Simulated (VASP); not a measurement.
**NiS: single point with LDA+U**

Crystal: NiS.

```
Ni S
1.0
     3.42500    0.00000    0.00000
    -1.71250    2.96614    0.00000
     0.00000    0.00000    5.34000
Ni S
2 2
Direct
  0.00000 0.00000 0.00000
  0.00000 0.00000 0.50000
  0.33333 0.66667 0.25000
  0.66667 0.33333 0.75000
```

```json
{"Program": "VASP 6.6.1", "Task": "single point", "Functional": "LDA", "Potentials or basis": "VASP PAW LDA potentials, release 64 (Ni, S)", "Cutoff": "520 eV", "k mesh": "6 × 6 × 4", "Occupations": "gaussian, width 0.05 eV", "Spin": "collinear spin, antiferromagnetic start", "Starting moments": "[1.0, -1.0, 0.0, 0.0] μB", "Hubbard terms": "Ni d U = 4 eV", "Further INCAR settings": "ALGO = Fast; EDIFF = 1e-07; NBANDS = 28"}
```

```json
{
  "Pressure": "-7.6 GPa",
  "Band gap on the k mesh": "0.35 eV, indirect (least direct gap 0.75 eV)",
  "Net moment": "0.00 μB per cell",
  "Site moments": "Ni +1.07, -1.07; S +0.00 μB",
  "Valence electrons inside the program's atomic spheres": "Ni 9.30; S 3.68"
}
```

Stress tensor (GPa, compression positive):
```
-6.86  0.00  0.00
 0.00 -6.86  0.00
 0.00  0.00 -9.23
```

Levels at points of the mesh, in eV from the valence-band top:
Spin up:
| k point | band 13 | band 14 | band 15 | band 16 | band 17 | band 18 | band 19 | band 20 |
| --- | --- | --- | --- | --- | --- | --- | --- | --- |
| (0.00, 0.00, 0.00) | -1.81 | -1.09 | -1.09 | -0.46 | 1.63 | 1.63 | 3.98 | 4.56 |
| (0.50, 0.00, 0.00) | -2.75 | -2.43 | -1.96 | -1.27 | 0.77 | 1.81 | 4.67 | 4.85 |
| (0.00, 0.00, 0.50) | -2.62 | -2.17 | 0.00 | 0.00 | 1.34 | 1.34 | 5.38 | 5.48 |
| (0.50, 0.00, 0.50) | -2.50 | -2.41 | -1.20 | -0.64 | 0.48 | 1.29 | 3.73 | 3.82 |
Spin down:
| k point | band 12 | band 13 | band 14 | band 15 | band 16 | band 17 | band 18 | band 19 | band 20 | band 21 |
| --- | --- | --- | --- | --- | --- | --- | --- | --- | --- | --- |
| (0.00, 0.00, 0.00) | -2.04 | -1.81 | -1.09 | -1.09 | -0.46 | 1.63 | 1.63 | 3.98 | 4.56 | 7.11 |
| (0.50, 0.00, 0.00) | -3.20 | -2.75 | -2.43 | -1.96 | -1.27 | 0.77 | 1.81 | 4.67 | 4.85 | 5.10 |
| (0.00, 0.00, 0.50) | -2.67 | -2.62 | -2.17 | 0.00 | 0.00 | 1.34 | 1.34 | 5.38 | 5.48 | 7.58 |
| (0.50, 0.00, 0.50) | -2.90 | -2.50 | -2.41 | -1.20 | -0.64 | 0.48 | 1.29 | 3.73 | 3.82 | 6.40 |

Eigenvalues of the final occupation matrices:
```csv
site,spin,trace,eigenvalues
site 1 d,1,4.79,0.95 0.95 0.96 0.97 0.97
site 1 d,2,3.70,0.43 0.43 0.94 0.95 0.95
site 2 d,1,3.70,0.43 0.43 0.94 0.95 0.95
site 2 d,2,4.79,0.95 0.95 0.96 0.97 0.97
```

It took 54 s on 1 thread of Intel(R) Xeon(R) Platinum 8488C (Sapphire Rapids), on a shared host, peak memory 0.18 GiB.

A k mesh can miss the band edges. The state reached can hang on the start; a lower one may exist.
